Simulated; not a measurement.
**C3H6O: geometry optimisation from a Python script**

The task is a geometry optimisation, for C3H6O.

Program: an electronic-structure code, driven from Python. Level of theory: Hartree-Fock/def2-SVP. These are calculated values, not measurements.

## (1) Starting point

Bond lengths: C1–C2 1.516 Å, C2–C3 1.505 Å, C3–O4 1.227 Å, C1–H5 1.095 Å, C1–H6 1.094 Å, C1–H7 1.095 Å, C2–H8 1.095 Å, C2–H9 1.094 Å, C3–H10 1.104 Å. Angles (14 of 15 angles, heavy atoms first): C1–C2–C3 110.3°, C2–C3–O4 123.3°, C1–C2–H8 110.4°, C1–C2–H9 110.4°, C3–C2–H8 109.1°, C3–C2–H9 108.1°, C2–C1–H5 111.1°, C2–C1–H6 110.5°, C2–C1–H7 111.0°, C2–C3–H10 115.9°, O4–C3–H10 120.7°, H8–C2–H9 108.5°, H5–C1–H6 108.3°, H5–C1–H7 107.6°.

The script holds or builds the structure itself.

## (2) The script

Contents of c3h6o.py:

```python
"""Geometry optimisation of C3H6O."""

import itertools
import warnings

import dft
from ase.data import atomic_numbers, covalent_radii
import numpy as np

BASIS = "def2-SVP"
FUNCTIONAL = "HF"


def main() -> None:
    warnings.simplefilter("ignore", dft.DeckWarning)

    geometry_ang = [
        ("C", (-1.1033, -0.2359, -0.2387)),
        ("C", (0.1104, 0.5912, 0.1357)),
        ("C", (1.3405, -0.2745, 0.1754)),
        ("O", (2.3718, -0.0081, -0.4335)),
        ("H", (-1.2735, -1.037, 0.4882)),
        ("H", (-1.9987, 0.3922, -0.2725)),
        ("H", (-0.972, -0.7018, -1.221)),
        ("H", (0.2619, 1.3956, -0.591)),
        ("H", (-0.0228, 1.0382, 1.1256)),
        ("H", (1.2857, -1.16, 0.8318)),
    ]
    geometry = dft.Crystal.molecule()
    for symbol, xyz in geometry_ang:
        geometry = geometry.atom(symbol, xyz)

    setup = geometry.calculation().basis(gaussian=BASIS).functional(FUNCTIONAL)
    symbols = [site.symbol for site in geometry.cartesian_sites]
    start = np.array([site.position_ang for site in geometry.cartesian_sites], dtype=float)
    def progress(event):
        if event["event"] == "relax_step":
            row = event["data"]
            print(f"step {row['step']:3d}  E = {row['lagrangian_ev']:.6f} eV  largest force component {row['allowed_force_max_ev_ang']:.4f} eV/A")


    r = setup.relax(force_tolerance=0.01).session().plan().execute(on_event=progress).report
    end = np.array(r["positions_ang"])

    print(f"E = {r['free_energy_ev']:.6f} eV = {r['free_energy_ev'] / 27.211386246:.7f} Ha")
    print("converged:", r["converged"], " doubts:", r["published_state_doubts"] or "none")

    # pairs closer than 1.2 times the sum of covalent radii, before or after
    radius = [covalent_radii[atomic_numbers[s]] for s in symbols]
    span = lambda where, i, j: np.linalg.norm(where[i] - where[j])
    bonded = [(i, j) for i, j in itertools.combinations(range(len(symbols)), 2) if min(span(start, i, j), span(end, i, j)) < 1.2 * (radius[i] + radius[j])]
    print("pair        before    after (A)")
    for i, j in bonded:
        print(f"{symbols[i]}{i}-{symbols[j]}{j}".ljust(10), f"{span(start, i, j):8.4f} {span(end, i, j):8.4f}")
    for first, second in list(itertools.combinations(bonded, 2)):
        shared = set(first) & set(second)
        if shared and symbols[(j := shared.pop())] != "H":
            i, k = sorted((set(first) | set(second)) - {j})
            u, v = end[i] - end[j], end[k] - end[j]
            angle = np.degrees(np.arccos(np.clip(u @ v / np.linalg.norm(u) / np.linalg.norm(v), -1, 1)))
            print(f"final angle {symbols[i]}{i}-{symbols[j]}{j}-{symbols[k]}{k}: {angle:.2f} deg")


if __name__ == "__main__":
    main()
```

## (3) The calls as engine input

The package turns the script's settings into the engine's input:

```yaml
crystal:
  periodic: [false, false, false]
  atoms:
    - { symbol: C, position_ang: [-1.1033, -0.2359, -0.2387] }
    - { symbol: C, position_ang: [0.1104, 0.5912, 0.1357] }
    - { symbol: C, position_ang: [1.3405, -0.2745, 0.1754] }
    - { symbol: O, position_ang: [2.3718, -0.0081, -0.4335] }
    - { symbol: H, position_ang: [-1.2735, -1.037, 0.4882] }
    - { symbol: H, position_ang: [-1.9987, 0.3922, -0.2725] }
    - { symbol: H, position_ang: [-0.972, -0.7018, -1.221] }
    - { symbol: H, position_ang: [0.2619, 1.3956, -0.591] }
    - { symbol: H, position_ang: [-0.0228, 1.0382, 1.1256] }
    - { symbol: H, position_ang: [1.2857, -1.16, 0.8318] }
basis:
  gaussian:
    orbitals: def2-SVP
hamiltonian:
  xc: hf
relax:
  f_tol: 0.01
```

## (4) The run

Run with:

```sh
$ python c3h6o.py
```

Without the output at hand: what should come out? Wanted: total energy; dipole moment; moves of the relaxation; energy gained; last largest force component.

The runs gave:

```
                    quantity          value
                total energy  -5219.3567 eV
               dipole moment         3.07 D
     moves of the relaxation             10
               energy gained       0.113 eV
last largest force component    0.0096 eV/Å
```

The relaxation took 10 moves; the largest shift is 0.056 Å, of atom 7 (H). Measured dipole moment of C3H6O: 2.52 D (NIST CCCBDB Release 22 (SRD 101), experimental dipoles). This calculation gives 3.07 D (+21.7 %). The end point is the stationary point reached from this start; no frequency run checks that it is a minimum, and the basis set is modest.

**Sources of the measured values.**

Propanal, $\mathrm{C_3H_6O}$: measurements on the syn conformer, with gauche for comparison

Millimetre and submillimetre spectroscopy of commercial propanal vapour at about 2 Pa gives the rotational constants of both conformers. For syn, the lower in energy, the vibrational ground state has $A = 16669.62642 \pm 0.00015$, $B = 5893.503711 \pm 0.000049$ and $C = 4598.982111 \pm 0.000048$ MHz, in Watson's A reduction and with one-standard-deviation uncertainties [1]. For gauche, the constants are $A = 26250.664 \pm 0.015$, $B = 4314.9205 \pm 0.0012$ and $C = 4148.0185 \pm 0.0012$ MHz; these are means over the two ground-state substates, fitted in the S reduction [1]. Zero-point motion separates all these constants from those of a static equilibrium geometry by far more than the fit uncertainties, typically by something of the order of 1%.

Stark-effect measurements, quoted from earlier work, give syn dipole components of 1.71 D along the $a$ axis and 1.85 D along $b$; the $c$ component vanishes by the $C_S$ symmetry [1]. The $a$ component of gauche, also an earlier result, is $2.645 \pm 0.005$ D [1]. Each component refers to the principal axes of its own conformer, so the two $a$ values are not rival measurements of one quantity.

Far-infrared spectroscopy, again earlier work, places the first excited aldehyde torsion of syn $135.1\ \mathrm{cm^{-1}}$ above the ground state, and the first excited methyl torsion at $219.9\ \mathrm{cm^{-1}}$ [1]. The methyl-torsion assignments of syn and gauche were interchanged between one earlier study and another [1].

Reflection-absorption infrared spectroscopy of propanal ice exposed to hydrogen atoms at 10 K, followed through an annealing series, shows a band at $860\ \mathrm{cm^{-1}}$ assigned to the $\mathrm{CH_3}$ rocking mode of propanal [2]. This value belongs to the condensed phase, not to the free molecule.

Sources

[1] "Millimeter and Submillimeter Wave Spectroscopy of Propanal" (2017, arXiv:1707.02148)
[2] "Formation of interstellar propanal and 1-propanol ice: a pathway involving solid-state CO hydrogenation" (2019, arXiv:1905.07801)

From NIST CCCBDB Release 22 (SRD 101), experimental dipoles, for the gas of C3H6O: dipole moment 2.52 D.

Timing: of two timed runs behind this (inputs of 10 atoms), the shorter took 17 s of wall time and the longer 18 s, on one thread of Arm Neoverse V1. The hosts were shared, so the times are rough. The program was a development build.
